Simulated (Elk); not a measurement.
The system is MoS2.

```
Mo S
1.0
     3.16900    0.00000    0.00000
    -1.58450    2.74443    0.00000
     0.00000    0.00000   12.32400
Mo S
2 4
Direct
  0.66667 0.33333 0.75000
  0.33333 0.66667 0.25000
  0.66667 0.33333 0.37700
  0.33333 0.66667 0.87700
  0.66667 0.33333 0.12300
  0.33333 0.66667 0.62300
```

Base run:

| Quantity | Value |
| --- | --- |
| Program | Elk 11.2.3 (patched build) |
| Functional | PBE |
| Potentials or basis | APW+lo |
| rgkmax | 8 |
| k mesh | 10 × 10 × 3 |
| Occupations | fermi-dirac, width 0.05 eV |
| Spin | no spin polarisation |

Its results: band gap on the k mesh 0.93 eV, indirect (least direct gap 1.87 eV).

Question: The run is repeated on the same cell with these changes: functional from PBE to TB-mBJ. What comes out?

Answer: Band gap on the k mesh 1.15 eV, indirect (least direct gap 1.88 eV).

Caveats: this is a model potential without an energy functional, so only levels have meaning (some runs).

A k mesh can miss the band edges.

Not every run made on this cell is shown here.

Wall times with 6 atoms in the input: PBE band structure, 59 s; TB-mBJ band structure, 7.1 min. They ran on 8 threads of Arm Neoverse V2. Launch command: `OMP_NUM_THREADS=8 elk`. The times give a sense of scale, and aren't a controlled comparison. The hosts were shared, so the times are rough.
